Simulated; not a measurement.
P2O3 with hydrogen replacing O: which input changes reach the field gradients?

Cell: a supercell of P2O3 (space group P2_1/m) built from a structure deposited in the COD, with all atoms left at the host's positions.

Space group Cm (No. 8); a = 12.8600, b = 15.7740, c = 7.9742 Å, β = 124.80°.

```csv
site,Wyckoff,site symmetry,x,y,z
P1,2a,m,0.0011,0.0000,0.5108
P2,2a,m,0.5011,0.0000,0.5108
P3,4b,1,0.2490,0.2500,0.4892
P5,2a,m,0.7305,0.0000,0.3585
P6,2a,m,0.2305,0.0000,0.3585
P7,4b,1,0.5196,0.2500,0.6415
P9,4b,1,0.3145,0.4064,0.1355
P10,4b,1,0.3145,0.9064,0.1355
P11,4b,1,0.4355,0.1564,0.8645
P12,4b,1,0.9355,0.1564,0.8645
H,2a,m,0.2954,0.5000,0.0292
O18,2a,m,0.2954,0.0000,0.0292
O19,4b,1,0.4546,0.2500,0.9708
O21,4b,1,0.2243,0.4199,0.2197
O22,4b,1,0.2243,0.9199,0.2197
O23,4b,1,0.5258,0.1699,0.7803
O24,4b,1,0.0257,0.1699,0.7803
O29,4b,1,0.4539,0.4198,0.3501
O30,4b,1,0.4539,0.9198,0.3501
O31,4b,1,0.2961,0.1697,0.6499
O32,4b,1,0.7961,0.1698,0.6499
O37,2a,m,0.3839,0.5000,0.5403
O38,2a,m,0.3839,0.0000,0.5403
O39,4b,1,0.3661,0.2500,0.4597
```

One atom of each set is listed; the run and its k-mesh use a cell of 40 atoms with edges of 10.42, 7.97, 10.18 Å.

Reference run. Method: Kohn–Sham DFT, PBE, plane waves and PAW, scalar-relativistic, 420 eV cutoff, Γ-centred 3×3×3 k-points, Fermi–Dirac smearing 0.01 eV, cell charge +1.

It gives V_zz (10²¹ V/m²) H 0.81 (η 0.33), P1 -16.89 (η 0.11), O38 11.94 (η 0.44), among others. Each of these runs changes the input as listed (caps on SCF iterations aside):

A. basis.ecutwfc: not typed → 450 eV
B. scf.mixing.preconditioner: not typed → kerker

(1) How does each run end, and how far do the gradients move?

Answers

(1) 

```tsv
run	H V_zz (η)	P1 V_zz (η)	O38 V_zz (η)	largest change of a gradient tensor, all atoms	note
A	0.81 (0.33)	-16.89 (0.11)	11.96 (0.44)	0.02	converged
B	0.81 (0.33)	-16.89 (0.11)	11.94 (0.44)	0.00	converged
```

Run A moves them most, on O24 (V_zz from 11.69 to 11.71).

On the reference run: The defect repeats with the cell of 40 atoms, so it feels its images: sites between two images don't show the values beside a lone defect, and zeros or small values of η there can come from the images' arrangement. O and P carry a gradient in the pure host already, so the values there aren't the defect's effect alone. A uniform background compensates the cell's charge. The neighbours have not yet relaxed around the defect (largest force 2.0 eV/Å), so a real crystal will differ.

Cost: 3 timed runs behind this (inputs of 40 atoms) took 3.5 to 4.4 min of wall time each, on one thread of Arm Neoverse V2. Launch command: `dft run input.yaml --threads 1 --pin off --max-ram 3072MiB --backend cpu --events-out ev --progress --plain --runs-dir out`. The machines were shared, so the times are rough. The program was a development build.
